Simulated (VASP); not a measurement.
# ErAg (Pm-3m) in VASP: equation of state, part 2 of 2

VASP 6.6.1. Earlier steps stand in the parts before.

**5. Equation of state, PBE, collinear spin, ferromagnetic start, 23.28 Å³/atom (volume scaled by 1.02)**

Contents of INCAR:

```
SYSTEM = ErAg
  PREC = Accurate
  ENCUT = 520
  EDIFF = 1E-7
  ISMEAR = -1
  SIGMA = 0.05
  LREAL = .False.
  LASPH = .True.
  NELM = 100
  ALGO = Normal
  ISIF = 2
  LWAVE = .False.
  LCHARG = .False.
  ISPIN = 2
  MAGMOM = 3 0
  LORBIT = 11
  LMAXMIX = 6
  GGA = PE
  NBANDS = 28
```

Contents of KPOINTS:

```
Automatic mesh
0
Gamma
  8 8 8
  0 0 0
```

Contents of POSCAR:

```
ErAg
1.0
    3.5976695640      0.0000000000      0.0000000000
    0.0000000000      3.5976695640      0.0000000000
    0.0000000000      0.0000000000      3.5976695640
Er Ag
1 1
Direct
    0.5000000000      0.5000000000      0.5000000000
    0.0000000000      0.0000000000      0.0000000000
```

Potentials or basis: VASP PAW PBE potentials, release 64 (Er, Ag).

Run with:

```bash
$ cat potpaw_PBE.64/Er/POTCAR potpaw_PBE.64/Ag/POTCAR > POTCAR
$ mpirun -np 1 vasp_std > vasp.out
```

OUTCAR:

```text
SYSTEM = ErAg
   PREC = Accurate
   ENCUT = 520
   EDIFF = 1E-7
   ISMEAR = -1
   LREAL = .False.
   LASPH = .True.
   NELM = 100
   ISIF = 2
   ISPIN = 2
   LORBIT = 11
   GGA = PE

 Found     35 irreducible k-points:

 Following reciprocal coordinates:
            Coordinates               Weight
  0.000000  0.000000  0.000000      1.000000
  0.125000  0.000000  0.000000      6.000000
  0.250000  0.000000  0.000000      6.000000
  0.375000  0.000000  0.000000      6.000000
  0.500000  0.000000  0.000000      3.000000
  0.125000  0.125000  0.000000     12.000000
   k-points           NKPTS =     35   k-points in BZ     NKDIM =     35   number of bands    NBANDS=     28
   number of dos      NEDOS =    301   number of ions     NIONS =      2
   total plane-waves  NPLWV =  21952
   dimension x,y,z NGX =    28 NGY =   28 NGZ =   28
   dimension x,y,z NGXF=    56 NGYF=   56 NGZF=   56
   ions per type =               1   1
   NGX,Y,Z   is equivalent  to a cutoff of  12.94, 12.94, 12.94 a.u.
   NGXF,Y,Z  is equivalent  to a cutoff of  25.88, 25.88, 25.88 a.u.
 SYSTEM =  ErAg
   PREC   = accura    normal or accurate (medium, high low for compatibility)
   ISTART =      0    job   : 0-new  1-cont  2-samecut
   ICHARG =      2    charge: 1-file 2-atom 10-const
   ISPIN  =      2    spin polarized calculation?
   LNONCOLLINEAR =      F non collinear calculations
   LSORBIT =      F    spin-orbit coupling
   LASPH  =      T    aspherical Exc in radial PAW
   ENCUT  =  520.0 eV  38.22 Ry    6.18 a.u.   6.69  6.69  6.69*2*pi/ulx,y,z
   NELM   =    100;   NELMIN=  2; NELMDL= -5     # of ELM steps
   EDIFF  = 0.1E-06   stopping-criterion for ELM
   LREAL  =      F    real-space projection
   EDIFFG = 0.1E-05   stopping-criterion for IOM
   NSW    =      0    number of steps for IOM
   IBRION =     -1    ionic relax: 0-MD 1-quasi-New 2-CG
   NFREE  =      0    steps in history (QN), initial steepest desc. (CG)
   ISIF   =      2    stress and relaxation
   ISYM   =      2    0-nonsym 1-usesym 2-fastsym
   POTIM  = 0.5000    time-step for ionic-motion
   TEBEG  =    0.0;   TEEND  =   0.0 temperature during run
   PSTRESS=    0.0 pullay stress
   NELECT =      33.0000    total number of electrons
   NUPDOWN=      -1.0000    fix difference up-down
   EMIN   =  10.00;   EMAX   =-10.00  energy-range for DOS
   EFERMI =   0.00;   METHOD = LEGACY
[... 33 lines left out ...]

 E-fermi :   4.8841     XC(G=0): -11.0515

 val. band max:        4.8776143298   @ k =   0.5000   0.3750   0.0000
 cond. band min:       4.8849293477   @ k =   0.3750   0.3750   0.0000
 fundamental gap:      0.0073150179
 Fermi energy:         4.8840904592

 spin component 1

 k-point     1 :       0.0000    0.0000    0.0000
  band No.  band energies     occupation
      1     -44.7408      1.00000
      2     -18.6855      1.00000
      3     -18.6855      1.00000
      4     -18.6855      1.00000
      5      -1.5763      1.00000
      6      -0.5482      1.00000
[... 175 lines left out ...]
     27      18.1282      0.00000
     28      18.3481      0.00000

 [... further k-points ...]

 spin component 2

 k-point     1 :       0.0000    0.0000    0.0000
  band No.  band energies     occupation
      1     -43.6272      1.00000
      2     -17.8983      1.00000
      3     -17.8982      1.00000
      4     -17.8982      1.00000
      5      -1.5210      1.00000
      6      -0.5481      1.00000
[... 175 lines left out ...]
     27      18.2564      0.00000
     28      18.4500      0.00000

 [... further k-points ...]

------------------------ aborting loop because EDIFF is reached ----------------------------------------

  FORCE on cell =-STRESS in cart. coord.  units (eV):
  Direction    XX          YY          ZZ          XY          YZ          ZX
  --------------------------------------------------------------------------------------
  -------------------------------------------------------------------------------------
  Total        0.9493616      0.9493616      0.9493616     -0.0000000     -0.0000000     -0.0000000
  in kB       32.6646818     32.6646818     32.6646818     -0.0000000     -0.0000000     -0.0000000
  external PRESSURE =      32.6646818 kB  Pullay stress =       0.0000000 kB

 VOLUME and BASIS-vectors are now :
 -----------------------------------------------------------------------------
  energy-cutoff  :      520.00
  volume of cell :       46.57
      direct lattice vectors                 reciprocal lattice vectors
     3.597669564  0.000000000  0.000000000     0.277957712  0.000000000  0.000000000
     0.000000000  3.597669564  0.000000000     0.000000000  0.277957712  0.000000000
     0.000000000  0.000000000  3.597669564     0.000000000  0.000000000  0.277957712

 POSITION                                       TOTAL-FORCE (eV/Angst)
 -----------------------------------------------------------------------------------
      1.79883      1.79883      1.79883         0.000000      0.000000      0.000000
      0.00000      0.00000      0.00000         0.000000      0.000000      0.000000
 -----------------------------------------------------------------------------------
    total drift:                                0.000000      0.000000      0.000000

  FREE ENERGIE OF THE ION-ELECTRON SYSTEM (eV)
  ---------------------------------------------------
  free  energy   TOTEN  =        -8.6306026575 eV

  energy  without entropy=       -8.5790919275  energy(sigma->0) =       -8.60484729

 total charge

# of ion       s       p       d       f       tot
--------------------------------------------------
    1        2.109   5.786   0.365  11.340  19.600
    2        0.578   0.291   9.062   0.000   9.931
--------------------------------------------------
tot          2.688   6.077   9.427  11.340  29.532

 magnetization (x)

# of ion       s       p       d       f       tot
--------------------------------------------------
    1        0.005  -0.021   0.018   2.483   2.485
    2       -0.004  -0.003   0.000   0.000  -0.006
--------------------------------------------------
tot          0.002  -0.024   0.018   2.483   2.478
```

OSZICAR:

```text
N       E                     dE             d eps       ncg     rms          rms(c)
DAV:   1     0.212908339374E+03    0.21291E+03   -0.12446E+04  6244   0.680E+03
DAV:   2     0.273054491260E+02   -0.18560E+03   -0.16458E+03  5596   0.602E+02
DAV:   3    -0.292589435703E+01   -0.30231E+02   -0.28648E+02  5504   0.150E+02
[... 20 lines left out ...]
DAV:  24    -0.863060883327E+01   -0.69602E-06   -0.10828E-05  7412   0.410E-02    0.642E-01
DAV:  25    -0.863061127730E+01   -0.24440E-05   -0.52199E-06  6564   0.484E-02    0.435E-01
DAV:  26    -0.863060189350E+01    0.93838E-05   -0.20080E-05  6444   0.830E-02    0.115E-01
DAV:  27    -0.863060264990E+01   -0.75640E-06   -0.30683E-06  7328   0.258E-02    0.291E-02
DAV:  28    -0.863060265753E+01   -0.76370E-08   -0.54849E-07  5056   0.752E-03
   1 F= -.86306027E+01 E0= -.86048473E+01  d E =-.515107E-01  mag=     2.5093
```

stdout:

```text
POSCAR found type information on POSCAR ErAg
 POSCAR found :  2 types and       2 ions
 scaLAPACK will be used
 LDA part: xc-table for (Slater+PW92), standard interpolation
 POSCAR, INCAR and KPOINTS ok, starting setup
 FFT: planning ... GRIDC
 FFT: planning ... GRID_SOFT
 FFT: planning ... GRID
 WAVECAR not read
 entering main loop
```

Wall time 3.1 min (1 thread of Intel Xeon Platinum 8259CL at 2.50GHz (Skylake/Cascade Lake), shared host); peak memory 0.24 GiB.

Results:

- Free energy: -8.6306 eV
- Pressure: 3.3 GPa
- Band gap on the k mesh: none (metal or under the smearing width)
- Net moment: 2.51 μB per cell
- Site moments: Er +2.48; Ag -0.01 μB
- Valence electrons inside the program's atomic spheres: Er 19.60; Ag 9.93

Caveat: the magnetic or orbital state may not be the lowest; spin-orbit coupling is left out, which moves the levels of the heavy elements; without U or exact exchange the f levels are misplaced, which can close gaps and shift moments and volumes.

**6. Equation of state, PBE, collinear spin, ferromagnetic start, 23.74 Å³/atom (volume scaled by 1.04)**

Contents of INCAR:

```
SYSTEM = ErAg
PREC     = Accurate       ! precision mode
ENCUT    = 520            ! plane-wave cutoff, eV
EDIFF    = 1E-7           ! SCF threshold, eV
ISMEAR   = -1             ! smearing method
SIGMA    = 0.05           ! smearing width, eV
LREAL    = .FALSE.        ! projectors in reciprocal space
LASPH    = .TRUE.         ! aspherical terms in the spheres
NELM     = 120            ! most SCF steps
ALGO     = Normal         ! electronic algorithm
ISIF     = 2              ! what is computed and relaxed
LWAVE    = .FALSE.        ! write WAVECAR
LCHARG   = .FALSE.        ! write CHGCAR
ISPIN    = 2              ! spin polarisation
MAGMOM   = 3 0            ! initial moments
LORBIT   = 11             ! projections on sites
LMAXMIX  = 6              ! l up to which the mixer works
GGA      = PE             ! functional
NBANDS   = 28             ! bands
```

Contents of KPOINTS:

```
regular mesh
0
G
  8 8 8
  0 0 0
```

Contents of POSCAR:

```
ErAg
1.0
    3.6210317093      0.0000000000      0.0000000000
    0.0000000000      3.6210317093      0.0000000000
    0.0000000000      0.0000000000      3.6210317093
Er Ag
1 1
Direct
    0.5000000000      0.5000000000      0.5000000000
    0.0000000000      0.0000000000      0.0000000000
```

Potentials or basis: VASP PAW PBE potentials, release 64 (Er, Ag).

Run with:

```bash
$ cat potpaw_PBE.64/Er/POTCAR potpaw_PBE.64/Ag/POTCAR > POTCAR
$ mpirun -np 1 vasp_std > vasp.out
```

Wall time 3.6 min (1 thread of Intel Xeon Platinum 8259CL at 2.50GHz (Skylake/Cascade Lake), shared host); peak memory 0.24 GiB.

Results (log left out):

| Quantity | Value |
| --- | --- |
| Free energy | -8.6460 eV |
| Pressure | 2.0 GPa |
| Band gap on the k mesh | none (metal or under the smearing width) |
| Net moment | 2.50 μB per cell |
| Site moments | Er +2.48; Ag -0.01 μB |
| Valence electrons inside the program's atomic spheres | Er 19.59; Ag 9.92 |

Caveat: the magnetic or orbital state may not be the lowest; spin-orbit coupling is left out, which moves the levels of the heavy elements; without U or exact exchange the f levels are misplaced, which can close gaps and shift moments and volumes.

**7. Equation of state, PBE, collinear spin, ferromagnetic start, 24.20 Å³/atom (volume scaled by 1.06)**

Changes to INCAR since step 6:

```diff
@@ -8,3 +8,3 @@
 LASPH    = .TRUE.         ! aspherical terms in the spheres
-NELM     = 120            ! most SCF steps
+NELM     = 100            ! most SCF steps
 ALGO     = Normal         ! electronic algorithm
```

Contents of KPOINTS:

```
Automatic mesh
0
G
  8 8 8
  0 0 0
```

Contents of POSCAR:

```
ErAg
1.0
    3.6440962273      0.0000000000      0.0000000000
    0.0000000000      3.6440962273      0.0000000000
    0.0000000000      0.0000000000      3.6440962273
Er Ag
1 1
Direct
    0.5000000000      0.5000000000      0.5000000000
    0.0000000000      0.0000000000      0.0000000000
```

Run with:

```bash
$ cat potpaw_PBE.64/Er/POTCAR potpaw_PBE.64/Ag/POTCAR > POTCAR
$ mpirun -np 1 vasp_std > vasp.out
```

Wall time 4.6 min (1 thread of Intel Xeon Platinum 8259CL at 2.50GHz (Skylake/Cascade Lake), shared host); peak memory 0.24 GiB.

It converged, with:

```
Free energy                                           : -8.6548 eV
Pressure                                              : 0.9 GPa
Band gap on the k mesh                                : none (metal or under the smearing width)
Net moment                                            : 2.50 μB per cell
Site moments                                          : Er +2.47; Ag -0.01 μB
Valence electrons inside the program's atomic spheres : Er 19.58; Ag 9.90
```

Caveat: the magnetic or orbital state may not be the lowest; spin-orbit coupling is left out, which moves the levels of the heavy elements; without U or exact exchange the f levels are misplaced, which can close gaps and shift moments and volumes.

**8. Equation of state, PBE, collinear spin, ferromagnetic start**

Potentials or basis: VASP PAW PBE potentials, release 64 (Er, Ag).

This step only gathers the single runs of the series.

What came out:

* Equilibrium volume: 24.65 Å³/atom (rough: see the caveat)
* Bulk modulus: 51 GPa (rough)

Energy against volume, from the lowest point:
| volume (Å³/atom) | energy (meV/atom) |
| --- | --- |
| 21.457 | 84.42 |
| 21.913 | 59.18 |
| 22.370 | 39.08 |
| 22.826 | 23.52 |
| 23.283 | 12.10 |
| 23.739 | 4.38 |
| 24.196 | 0.00 |

Caveat: the magnetic or orbital state may not be the lowest; the minimum lies near or beyond the end of the volumes run; spin-orbit coupling is left out, which moves the levels of the heavy elements; without U or exact exchange the f levels are misplaced, which can close gaps and shift moments and volumes.
